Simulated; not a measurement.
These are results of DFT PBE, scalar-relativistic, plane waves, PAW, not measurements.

Structure of CaSb₂:

```
Ca Sb
1.0
     4.66973    0.00000   -0.07428
     0.00000    4.28953    0.00000
    -2.15632    0.00000    8.61740
Ca Sb
2 4
Direct
  0.39749 0.25000 0.29105
  0.60251 0.75000 0.70895
  0.76247 0.25000 0.01334
  0.23753 0.75000 0.98666
  0.05974 0.25000 0.62152
  0.94026 0.75000 0.37848
```

Cutoff 420 eV; k points 8×8×4 on the computed 6-atom cell (Γ-centred); Gaussian smearing, width 0.10 eV; no spin polarisation.

Levels along Γ–Z–D–B–Γ–A–E–Z–C2–Y2–Γ, in eV from the Fermi level, sorted by energy at each point. Points in fractions of the primitive reciprocal vectors: Γ (0.000 0.000 0.000), Z (0.000 0.500 0.000), D (0.000 0.500 0.500), B (0.000 0.000 0.500), A (-0.500 0.000 0.500), E (-0.500 0.500 0.500), C2 (-0.500 0.500 0.000), Y2 (-0.500 0.000 0.000).
```csv
point,"k (1/Å, with 2π)",band 38,band 39,band 40,band 41,band 42,band 43,band 44
Γ,0.000,-1.99,-0.50,0.46,0.51,1.13,1.54,1.92
-,0.105,-1.99,-0.60,0.41,0.74,0.93,1.59,2.00
-,0.209,-1.92,-0.90,0.17,0.79,1.37,1.44,1.93
-,0.314,-1.77,-1.16,-0.13,0.81,1.18,1.56,2.03
-,0.418,-1.55,-1.12,-0.44,0.60,0.96,1.18,1.56
-,0.523,-1.28,-0.90,-0.70,0.25,0.31,0.71,1.39
-,0.628,-0.95,-0.87,-0.70,-0.28,-0.06,0.21,0.81
Z,0.732,-0.88,-0.73,-0.73,-0.49,-0.49,0.34,0.34
-,0.785,-0.94,-0.78,-0.78,-0.54,-0.54,0.49,0.49
-,0.837,-1.18,-0.84,-0.84,-0.58,-0.58,0.82,0.82
-,0.889,-1.50,-0.87,-0.87,-0.60,-0.60,1.18,1.18
-,0.942,-1.68,-0.90,-0.90,-0.61,-0.61,1.51,1.51
-,0.994,-1.67,-0.93,-0.93,-0.62,-0.62,1.79,1.79
-,1.046,-1.65,-0.95,-0.95,-0.62,-0.62,1.97,1.97
D,1.099,-1.65,-0.96,-0.96,-0.63,-0.63,2.03,2.03
-,1.203,-1.36,-1.34,-1.13,-0.34,-0.15,1.67,2.28
-,1.308,-1.46,-1.39,-1.02,0.27,0.39,1.30,2.18
-,1.412,-1.54,-0.87,-0.70,0.89,0.95,0.95,1.94
-,1.517,-1.15,-0.44,-0.38,0.63,1.31,1.50,1.73
-,1.622,-0.74,-0.28,-0.08,0.49,1.12,1.55,1.98
-,1.726,-0.65,-0.55,0.16,0.66,0.89,1.46,2.24
B,1.831,-0.86,-0.68,0.25,0.80,0.82,1.43,2.32
-,1.883,-0.95,-0.62,0.26,0.59,1.06,1.41,2.31
-,1.935,-1.12,-0.54,0.29,0.43,1.31,1.36,2.28
-,1.988,-1.34,-0.49,0.34,0.35,1.30,1.53,2.17
-,2.040,-1.59,-0.48,0.34,0.40,1.24,1.67,2.00
-,2.092,-1.87,-0.48,0.39,0.46,1.18,1.65,1.94
-,2.145,-2.00,-0.49,0.44,0.49,1.14,1.57,1.93
Γ,2.197,-1.99,-0.50,0.46,0.51,1.13,1.54,1.92
-,2.297,-1.98,-0.44,0.18,0.61,1.05,1.64,2.02
-,2.396,-1.92,-0.48,-0.15,0.66,0.85,1.85,2.19
-,2.496,-1.75,-0.86,-0.22,0.62,0.70,1.98,2.17
-,2.596,-1.36,-1.26,-0.19,0.39,0.74,1.60,1.64
-,2.696,-1.34,-1.00,-0.05,0.17,0.79,1.15,1.16
-,2.795,-1.04,-0.71,-0.07,0.08,0.82,0.82,0.88
A,2.895,-0.86,-0.57,-0.22,0.06,0.70,0.82,0.88
-,2.999,-1.51,-1.06,-0.03,0.31,0.84,1.02,1.41
-,3.104,-1.78,-1.32,-0.48,0.80,1.20,1.85,2.04
-,3.209,-1.90,-1.19,-0.99,1.13,1.37,2.44,2.50
-,3.313,-2.19,-1.34,-1.15,1.27,1.35,2.37,2.70
-,3.418,-2.52,-1.56,-1.20,1.27,1.38,2.21,2.86
-,3.523,-2.54,-1.65,-1.34,1.26,1.43,2.18,2.78
E,3.627,-2.72,-1.53,-1.53,1.34,1.34,2.44,2.44
-,3.727,-2.68,-1.50,-1.50,1.31,1.31,2.50,2.50
-,3.827,-2.55,-1.40,-1.40,1.19,1.19,2.67,2.67
-,3.926,-2.32,-1.26,-1.26,1.01,1.01,2.72,2.72
-,4.026,-2.03,-1.10,-1.10,0.79,0.79,1.98,1.98
-,4.126,-1.69,-0.93,-0.93,0.55,0.55,1.10,1.10
-,4.226,-1.30,-0.81,-0.81,0.14,0.14,0.44,0.44
Z,4.325,-0.88,-0.73,-0.73,-0.49,-0.49,0.34,0.34
-,4.425,-1.31,-0.80,-0.80,0.14,0.14,0.44,0.44
-,4.524,-1.69,-0.91,-0.91,0.54,0.54,1.11,1.11
-,4.624,-2.03,-1.07,-1.07,0.77,0.77,1.99,1.99
-,4.723,-2.32,-1.23,-1.23,0.98,0.98,2.70,2.70
-,4.823,-2.54,-1.36,-1.36,1.16,1.16,2.61,2.61
-,4.922,-2.67,-1.45,-1.45,1.27,1.27,2.45,2.45
C2,5.022,-2.71,-1.48,-1.48,1.30,1.30,2.39,2.39
-,5.126,-2.52,-1.59,-1.32,1.24,1.39,2.13,2.73
-,5.231,-2.50,-1.52,-1.22,1.27,1.35,2.16,2.83
-,5.335,-2.20,-1.31,-1.22,1.26,1.37,2.34,2.68
-,5.440,-1.90,-1.29,-0.96,1.14,1.40,2.43,2.45
-,5.545,-1.75,-1.44,-0.45,0.84,1.22,1.76,2.07
-,5.649,-1.35,-1.26,0.07,0.33,0.76,1.00,1.44
Y2,5.754,-0.62,-0.51,-0.50,0.01,0.74,0.83,0.87
-,5.853,-0.95,-0.68,-0.19,0.07,0.82,0.85,0.88
-,5.953,-1.30,-1.01,-0.02,0.11,0.77,1.15,1.17
-,6.052,-1.41,-1.30,-0.14,0.36,0.72,1.60,1.64
-,6.152,-1.80,-0.90,-0.18,0.61,0.68,2.02,2.14
-,6.251,-1.92,-0.51,-0.12,0.65,0.85,1.86,2.23
-,6.351,-1.98,-0.44,0.19,0.60,1.05,1.64,2.05
Γ,6.450,-1.99,-0.50,0.46,0.51,1.13,1.54,1.92
```

Spin-orbit coupling is left out, which matters for the bands of heavy elements.

Cost: 1 run of about 3.1 core-minutes, on Arm Neoverse V2 (shared hosts).